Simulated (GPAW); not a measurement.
# BaO (Fm-3m) in GPAW: convergence with plane-wave cutoff (eV)

Aim: find how far plane-wave cutoff (eV) must go before the results for BaO settle, at PBEsol. This setting moves, with any that are tied to it; all else stays.

All numbers are computed with GPAW 26.7.0; they aren't measurements. Logs are shortened: lines on timing, memory, paths and dates and some standing lists are left out, and cuts for length are marked. The log counts tension as positive stress, the text compression.

### 1 The crystal as given

It takes space group Fm-3m (No. 225, cubic). The conventional cell has a = 5.500 Å, b = 5.500 Å, c = 5.500 Å, α = 90.00°, β = 90.00°, γ = 90.00°. Around Ba (site symmetry m-3m) lie 6 O at 2.75 Å. O (site symmetry m-3m) is surrounded by 6 Ba at 2.75 Å.

### 2 With plane-wave cutoff (eV) 300

File run.py:

```python
from ase.dft.bandgap import bandgap
from ase.io import read, write
from ase.units import GPa
from gpaw import GPAW, PW, setup_paths

setup_paths.insert(0, '.')

atoms = read('POSCAR')

calc = GPAW(mode=PW(300),
            xc='PBEsol',
            kpts={'size': (8, 8, 8), 'gamma': True},
            occupations={'name': 'fermi-dirac', 'width': 0.05},
            nbands=16,
            convergence={'density': 1e-05, 'energy': 1e-05},
            maxiter=100,
            txt='gpaw.txt')
atoms.calc = calc
energy = atoms.get_potential_energy()
forces = atoms.get_forces()
stress = atoms.get_stress()
calc.write('gs.gpw')
write('result.traj', atoms)
print(f'Energy: {energy:.6f} eV')
print('Forces (eV/A):')
print(forces.round(4))
print('Stress (GPa):', (stress / GPa).round(3))
print('Fermi level:', round(calc.get_fermi_level(), 4), 'eV')
print(f'Gap: {bandgap(calc)[0]:.4f} eV, direct: {bandgap(calc, direct=True)[0]:.4f} eV')
```

File POSCAR:

```
BaO
1.0
    0.0000000000      2.7500000000      2.7500000000
    2.7500000000      0.0000000000      2.7500000000
    2.7500000000      2.7500000000      0.0000000000
Ba O
1 1
Direct
    0.0000000000      0.0000000000      0.0000000000
    0.5000000000      0.5000000000      0.5000000000
```

Potentials or basis: PAW data sets generated in the run's folder for this functional, pw.

On the command line:

```console
$ gpaw-setup -f PBEsol Ba O
$ OMP_NUM_THREADS=1 python run.py
```

gpaw.txt:

```text
__  _  _
 | _ |_)|_||  |
 |__||  | ||/\| - 26.7.0

Input parameters:
  mode=PW(ecut=300.0),
  convergence={'density': 1e-05, 'energy': 1e-05},
  kpts=MonkhorstPack(size=(8, 8, 8), gamma=True),
  maxiter=100,
  nbands=16,
  occupations=Occupations(name='fermi-dirac', width=0.05),
  xc=XC(name='PBEsol')

Diagonalizing LCAO Hamiltonian
Converting LCAO to pw mode

                O

       Ba

Atoms  # Å, Bohr magnetons
|   | symbol |        x |        y |        z |    initial magnetic moments |
|---|--------|----------|----------|----------|-----------------------------|
| 0 |     Ba | 0.000000 | 0.000000 | 0.000000 | ( 0.0000,  0.0000,  0.0000) |
| 1 |      O | 2.750000 | 2.750000 | 2.750000 | ( 0.0000,  0.0000,  0.0000) |

Unit cell  # Å
| periodic |        x |        y |        z |  lengths |    angles |
|----------|----------|----------|----------|----------|-----------|
|      yes | 0.000000 | 2.750000 | 2.750000 | 3.889087 | 60.000000 |
|      yes | 2.750000 | 0.000000 | 2.750000 | 3.889087 | 60.000000 |
|      yes | 2.750000 | 2.750000 | 0.000000 | 3.889087 | 60.000000 |

Number of symmetries: 48
Symmetry operations  # r_c * U_cc + t_c -> r_c
|    | kind |            matrix            |
|----|------|------------------------------|
|  0 |  σ   |  1, 0, 0,  1, 0,-1,  1,-1, 0 |
|  1 |  C2  |  1, 0, 0,  1,-1, 0,  1, 0,-1 |
|  2 |  E   |  1, 0, 0,  0, 1, 0,  0, 0, 1 |
|  3 |  σ   |  1, 0, 0,  0, 0, 1,  0, 1, 0 |
|  4 |  C4  |  1, 0,-1,  1, 0, 0,  1,-1, 0 |
|  5 |  S6  |  1, 0,-1,  1,-1, 0,  1, 0, 0 |
|  6 |  σ   |  1, 0,-1,  0, 1,-1,  0, 0,-1 |
|  7 |  C3  |  1, 0,-1,  0, 0,-1,  0, 1,-1 |
|  8 |  S6  |  1,-1, 0,  1, 0, 0,  1, 0,-1 |
|  9 |  C4  |  1,-1, 0,  1, 0,-1,  1, 0, 0 |
| 10 |  C3  |  1,-1, 0,  0,-1, 1,  0,-1, 0 |
| 11 |  σ   |  1,-1, 0,  0,-1, 0,  0,-1, 1 |
| 12 |  σ   |  0, 1, 0,  1, 0, 0,  0, 0, 1 |
| 13 |  C4  |  0, 1, 0,  0, 1,-1, -1, 1, 0 |
| 14 |  C3  |  0, 1, 0,  0, 0, 1,  1, 0, 0 |
| 15 |  S6  |  0, 1, 0, -1, 1, 0,  0, 1,-1 |
| 16 |  C2  |  0, 1,-1,  1, 0,-1,  0, 0,-1 |
| 17 |  σ   |  0, 1,-1,  0, 1, 0, -1, 1, 0 |
| 18 |  S4  |  0, 1,-1,  0, 0,-1,  1, 0,-1 |
| 19 |  C4  |  0, 1,-1, -1, 1, 0,  0, 1, 0 |
| 20 |  C3  |  0, 0, 1,  1, 0, 0,  0, 1, 0 |
| 21 |  σ   |  0, 0, 1,  0, 1, 0,  1, 0, 0 |
| 22 |  S6  |  0, 0, 1,  0,-1, 1, -1, 0, 1 |
| 23 |  C4  |  0, 0, 1, -1, 0, 1,  0,-1, 1 |
| 24 |  S4  |  0, 0,-1,  1, 0,-1,  0, 1,-1 |
| 25 |  C3  |  0, 0,-1,  0, 1,-1,  1, 0,-1 |
| 26 |  C2  |  0, 0,-1,  0,-1, 0, -1, 0, 0 |
| 27 |  S6  |  0, 0,-1, -1, 0, 0,  0,-1, 0 |
| 28 |  S4  |  0,-1, 1,  1,-1, 0,  0,-1, 0 |
| 29 |  C4  |  0,-1, 1,  0, 0, 1, -1, 0, 1 |
| 30 |  C2  |  0,-1, 1,  0,-1, 0,  1,-1, 0 |
| 31 |  σ   |  0,-1, 1, -1, 0, 1,  0, 0, 1 |
| 32 |  C3  |  0,-1, 0,  1,-1, 0,  0,-1, 1 |
| 33 |  S6  |  0,-1, 0,  0, 0,-1, -1, 0, 0 |
| 34 |  S4  |  0,-1, 0,  0,-1, 1,  1,-1, 0 |
| 35 |  C2  |  0,-1, 0, -1, 0, 0,  0, 0,-1 |
| 36 |  C2  | -1, 1, 0,  0, 1, 0,  0, 1,-1 |
| 37 |  S6  | -1, 1, 0,  0, 1,-1,  0, 1, 0 |
| 38 |  S4  | -1, 1, 0, -1, 0, 1, -1, 0, 0 |
| 39 |  C3  | -1, 1, 0, -1, 0, 0, -1, 0, 1 |
| 40 |  S6  | -1, 0, 1,  0, 0, 1,  0,-1, 1 |
| 41 |  C2  | -1, 0, 1,  0,-1, 1,  0, 0, 1 |
| 42 |  C3  | -1, 0, 1, -1, 1, 0, -1, 0, 0 |
| 43 |  S4  | -1, 0, 1, -1, 0, 0, -1, 1, 0 |
| 44 |  C2  | -1, 0, 0,  0, 0,-1,  0,-1, 0 |
| 45 |  i   | -1, 0, 0,  0,-1, 0,  0, 0,-1 |
| 46 |  σ   | -1, 0, 0, -1, 1, 0, -1, 0, 1 |
| 47 |  C2  | -1, 0, 0, -1, 0, 1, -1, 1, 0 |

BZ-sampling:
  Number of BZ points: 512
  Number of IBZ points: 29

  Monkhorst-Pack size: [8, 8, 8]
  Monkhorst-Pack shift: [0.0625, 0.0625, 0.0625]

K-points  # in reciprocal-cell coordinates
|     |                                coordinates |     weight |
|-----|--------------------------------------------|------------|
|   0 | (  0.00000000,   0.00000000,   0.00000000) | 0.00195312 |
|   1 | (  0.12500000,   0.12500000,   0.00000000) | 0.01171875 |
|   2 | (  0.12500000,   0.12500000,   0.12500000) | 0.01562500 |
|   3 | (  0.25000000,   0.12500000,   0.12500000) | 0.02343750 |
|   4 | (  0.25000000,   0.25000000,   0.00000000) | 0.01171875 |
|   5 | (  0.25000000,   0.25000000,   0.12500000) | 0.04687500 |
|   6 | (  0.25000000,   0.25000000,   0.25000000) | 0.01562500 |
|   7 | (  0.37500000,   0.25000000,  -0.37500000) | 0.04687500 |
|   8 | (  0.37500000,   0.25000000,   0.12500000) | 0.04687500 |
|   9 | (  0.37500000,   0.25000000,   0.25000000) | 0.04687500 |
| ... |                                            |            |
|  28 | (  0.50000000,   0.50000000,   0.50000000) | 0.00781250 |

Plane wave coefficients: 531
Cutoff: 300.0 eV

Spin-components: 1 (collinear spins)
Bands:           16
Projectors:      11
Spin-degeneracy: 2
Datatype:        complex128

Parallelization:
  kpt:    1
  domain: 1
  band:   1

Density:
  Valence electrons: 16.0
  Components: 1
  Grid points: [16 16 16]
  Charge: 0.0  # |e|

Potential:
  Grid points: [16 16 16]

species:
  Ba:
    name:    Barium
    Z:       56.0
    valence: 10
    core:    46
    charge:  0.0  # [|e|]
    compensation charges:
      type: gauss
      rc: 0.37  # [Å]
      lmax: 2
    cutoffs:
      filter: 2.06  # [Å]
      core: 2.33  # [Å]
    projectors
    | kind |    occ | energy [eV] | rcut [Å] |
    |------|--------|-------------|----------|
    |   5s |  2.000 |     -33.673 |    1.164 |
    |   6s |  2.000 |      -3.245 |    1.164 |
    |   5p |  6.000 |     -18.749 |    1.164 |
    |    p |        |       0.000 |    1.164 |
    |    d |        |       0.000 |    1.164 |
    |    d |        |      27.211 |    1.164 |

    Using partial waves for Ba as LCAO basis

  O:
    name:    Oxygen
    Z:       8.0
    valence: 6
    core:    2
    charge:  0.0  # [|e|]
    compensation charges:
      type: gauss
      rc: 0.21  # [Å]
      lmax: 2
    cutoffs:
      filter: 1.17  # [Å]
      core: 0.83  # [Å]
    projectors
    | kind |    occ | energy [eV] | rcut [Å] |
    |------|--------|-------------|----------|
    |   2s |  2.000 |     -23.808 |    0.688 |
    |   2p |  4.000 |      -8.972 |    0.598 |
    |    s |        |       3.404 |    0.688 |
    |    p |        |      18.239 |    0.598 |
    |    d |        |       0.000 |    0.619 |

    Using partial waves for O as LCAO basis

Reference energy: -223224.694963  # eV

eigensolver:
  PPCG
  Converge bands: occupied
  niter=2

density mixing:
  MSR1-Mixer
  Pratt-step length: 0.05
  Maximum mixing coefficient: 0.75
  Old densities: 10
  SVD Regularization: 0.005
  Good broyden scale: 1.0
  Trust region scale: 1.0
  Backstep threshold: 4.0
  History deletion threshold: 6.0
  Fourier metric: weight=20.0, sigma=0.015

occupation numbers:
  Fermi-Dirac:
    width: 0.0500  # eV

poisson solver:
  ecut: 2400.0  # eV

xc functional:
  name: PBEsol with 2 nearest neighbor stencil

convergence criteria:
- Maximum integral of absolute [dens]ity change: 1e-05 electrons / valence electron
- Maximum [total energy] change in last 3 cyles: 1e-05 eV / valence electron
- Maximum integral of absolute [eigenst]ate change: 4e-08 eV^2 / valence electron
maximum number of iterations: 100

SCF iterations
|iter     | |      energy | eigst |  dens |
|---------|-|-------------|-------|-------|
|iter:   1| |   -6.479680 | -0.00 |       |
|iter:   2| |   -6.351068 | -1.84 | -0.95 |
|iter:   3| |   -5.760536 | -2.22 | -0.99 |
|iter:   4| |   -5.677836 | -2.45 | -1.44 |
|iter:   5| |   -5.676764 | -4.07 | -2.33 |
|iter:   6| |   -5.676864 | -5.27 | -2.61 |
|iter:   7| |   -5.676881c| -7.02 | -3.31 |
|iter:   8| |   -5.676884c| -7.88c| -3.88 |
|iter:   9| |   -5.676884c| -8.66c| -4.83 |
|iter:  10| |   -5.676884c| -9.03c| -5.25c|

Converged in 10 steps
Energy contributions relative to reference atoms: (reference = -223224.694963)

Energy contributions:
  Kinetic:         -13.517917
  Coulomb:          20.871975
  Zero:             -0.271048
  External:          0.000000
  Xc:              -12.759894
  Entropy:          -0.000000
  Spinorbit:         0.000000
  ----------------------------
  Free energy:      -5.676884
  Extrapolated:     -5.676884

dipole moment: (-33.243981, -33.243981, -33.243981)  # |e|*Ang

Fermi level: 8.299
Eigenvalues  # (at kpt = [0.000, 0.000, 0.000])
| band index |      eig [eV] | occ [0-2] |
|------------|---------------|-----------|
|          0 |       -18.512 |     2.000 |
|          1 |        -9.129 |     2.000 |
|          2 |        -2.989 |     2.000 |
|          3 |        -2.989 |     2.000 |
|          4 |        -2.989 |     2.000 |
|          5 |         6.602 |     2.000 |
[... 8 lines left out ...]
|         14 |        16.758 |     0.000 |
|         15 |        25.885 |     0.000 |

Gap: 1.594 eV
Transition (v -> c):
  (s=0, k=24, n=7, [0.50, 0.50, 0.00]) -> (s=0, k=24, n=8, [0.50, 0.50, 0.00])
No difference between direct/indirect transitions

Forces  # eV/Ang
|        x |       y |        z |
|----------|---------|----------|
|  0.00000 | 0.00000 | -0.00000 |  # Ba   0
| -0.00000 | 0.00000 |  0.00000 |  # O    1

Stress tensor  # eV/Ang^3
|        x |         y |         z |
|----------|-----------|-----------|
| 0.411399 |  0.000000 |  0.000000 |
| 0.000000 |  0.411399 | -0.000000 |
| 0.000000 | -0.000000 |  0.411399 |

# Writing to gs.gpw (mode='')
```

It took 8.8 s on 1 thread of Arm Neoverse V1, shared host; peak memory 0.13 GiB.

What came out:

* Free energy: -5.6769 eV
* Pressure: -65.9 GPa
* Band gap on the k mesh: 1.59 eV, direct

### 3 With plane-wave cutoff (eV) 350

Edit run.py of step 2 so:

```diff
@@ -9,3 +9,3 @@
 
-calc = GPAW(mode=PW(300),
+calc = GPAW(mode=PW(350),
             xc='PBEsol',
```

POSCAR is that of step 2.

Potentials or basis: PAW data sets generated in the run's folder for this functional, pw.

On the command line:

```console
$ gpaw-setup -f PBEsol Ba O
$ OMP_NUM_THREADS=1 python run.py
```

It took 12 s on 1 thread of Arm Neoverse V1, shared host; peak memory 0.13 GiB.

Results:

```
Free energy            : -8.9945 eV
Pressure               : -42.3 GPa
Band gap on the k mesh : 1.88 eV, direct
```

### 4 With plane-wave cutoff (eV) 400

Edit run.py of step 3 so:

```diff
@@ -9,3 +9,3 @@
 
-calc = GPAW(mode=PW(350),
+calc = GPAW(mode=PW(400),
             xc='PBEsol',
```

POSCAR is that of step 3.

On the command line:

```console
$ gpaw-setup -f PBEsol Ba O
$ OMP_NUM_THREADS=1 python run.py
```

It took 13 s on 1 thread of Arm Neoverse V1, shared host; peak memory 0.13 GiB.

What came out:

* Free energy: -10.7839 eV
* Pressure: -25.2 GPa
* Band gap on the k mesh: 1.77 eV, direct

### 5 With plane-wave cutoff (eV) 500

Edit run.py of step 4 so:

```diff
@@ -9,3 +9,3 @@
 
-calc = GPAW(mode=PW(400),
+calc = GPAW(mode=PW(500),
             xc='PBEsol',
```

POSCAR is that of step 4.

On the command line:

```console
$ gpaw-setup -f PBEsol Ba O
$ OMP_NUM_THREADS=1 python run.py
```

It took 17 s on 1 thread of Arm Neoverse V1, shared host; peak memory 0.14 GiB.

What came out:

* Free energy: -12.1827 eV
* Pressure: -7.5 GPa
* Band gap on the k mesh: 1.81 eV, direct

### 6 With plane-wave cutoff (eV) 600

Edit run.py of step 5 so:

```diff
@@ -9,3 +9,3 @@
 
-calc = GPAW(mode=PW(500),
+calc = GPAW(mode=PW(600),
             xc='PBEsol',
```

POSCAR is that of step 5.

Potentials or basis: PAW data sets generated in the run's folder for this functional, pw.

On the command line:

```console
$ gpaw-setup -f PBEsol Ba O
$ OMP_NUM_THREADS=1 python run.py
```

It took 20 s on 1 thread of Arm Neoverse V1, shared host; peak memory 0.15 GiB.

The run converged. Its results:

| Item | Value |
| --- | --- |
| Free energy | -12.5267 eV |
| Pressure | -1.4 GPa |
| Band gap on the k mesh | 1.81 eV, direct |

### 7 With plane-wave cutoff (eV) 700

Edit run.py of step 6 so:

```diff
@@ -9,3 +9,3 @@
 
-calc = GPAW(mode=PW(600),
+calc = GPAW(mode=PW(700),
             xc='PBEsol',
```

POSCAR is that of step 6.

On the command line:

```console
$ gpaw-setup -f PBEsol Ba O
$ OMP_NUM_THREADS=1 python run.py
```

Run time: 22 s. Hardware: 1 thread of Arm Neoverse V1, shared host; peak memory 0.16 GiB.

It converged, with:

```
Free energy            : -12.5990 eV
Pressure               : 0.4 GPa
Band gap on the k mesh : 1.82 eV, direct
```

### 8 With plane-wave cutoff (eV) 800

Edit run.py of step 7 so:

```diff
@@ -9,3 +9,3 @@
 
-calc = GPAW(mode=PW(700),
+calc = GPAW(mode=PW(800),
             xc='PBEsol',
```

POSCAR is that of step 7.

On the command line:

```console
$ gpaw-setup -f PBEsol Ba O
$ OMP_NUM_THREADS=1 python run.py
```

It took 28 s on 1 thread of Arm Neoverse V1, shared host; peak memory 0.18 GiB.

It converged, with:

| Property | Result |
| --- | --- |
| Free energy | -12.6108 eV |
| Pressure | 0.8 GPa |
| Band gap on the k mesh | 1.82 eV, direct |

### 9 With plane-wave cutoff (eV) 1000

Edit run.py of step 8 so:

```diff
@@ -9,3 +9,3 @@
 
-calc = GPAW(mode=PW(800),
+calc = GPAW(mode=PW(1000),
             xc='PBEsol',
```

POSCAR is that of step 8.

Potentials or basis: PAW data sets generated in the run's folder for this functional, pw.

On the command line:

```console
$ gpaw-setup -f PBEsol Ba O
$ OMP_NUM_THREADS=1 python run.py
```

Run time: 36 s. Hardware: 1 thread of Arm Neoverse V1, shared host; peak memory 0.2 GiB.

Results (log left out):

```yaml
Free_energy: -12.6123 eV
Pressure: 0.9 GPa
Band_gap_on_the_k_mesh: 1.82 eV, direct
```

### 10 With plane-wave cutoff (eV) 1200

Edit run.py of step 9 so:

```diff
@@ -9,3 +9,3 @@
 
-calc = GPAW(mode=PW(1000),
+calc = GPAW(mode=PW(1200),
             xc='PBEsol',
```

POSCAR is that of step 9.

On the command line:

```console
$ gpaw-setup -f PBEsol Ba O
$ OMP_NUM_THREADS=1 python run.py
```

Run time: 33 s. Hardware: 1 thread of Arm Neoverse V1, shared host; peak memory 0.22 GiB.

It converged, with:

| Quantity | Value |
| --- | --- |
| Free energy | -12.6129 eV |
| Pressure | 0.9 GPa |
| Band gap on the k mesh | 1.82 eV, direct |

### 11 Summary

| plane-wave cutoff (eV) | energy less the tightest run, at zero smearing (meV/atom) | pressure (GPa) | gap on the mesh (eV) | SCF cycles | CPU time (s) | peak memory (GiB) |
| --- | --- | --- | --- | --- | --- | --- |
| 300 | 3468.02 | -65.91 | 1.594 | 10 | 8.8 | 0.13 |
| 350 | 1809.23 | -42.26 | 1.881 | 10 | 12 | 0.13 |
| 400 | 914.51 | -25.20 | 1.767 | 10 | 13 | 0.13 |
| 500 | 215.10 | -7.49 | 1.809 | 10 | 17 | 0.14 |
| 600 | 43.09 | -1.37 | 1.814 | 11 | 20 | 0.15 |
| 700 | 6.95 | 0.38 | 1.817 | 11 | 22 | 0.16 |
| 800 | 1.05 | 0.79 | 1.817 | 11 | 28 | 0.18 |
| 1000 | 0.30 | 0.86 | 1.817 | 11 | 36 | 0.2 |
| 1200 | 0.00 | 0.86 | 1.817 | 11 | 33 | 0.22 |

Against the tightest run, the energy stays within 1 meV/atom from 1000 on; the pressure stays within 0.1 GPa from 800 on; the gap on the mesh stays within 0.01 eV from 500 on. The tightest run that finished is the yardstick and may itself not be fully converged.

Caveats: spin-orbit coupling is left out, which moves the levels of the heavy elements.
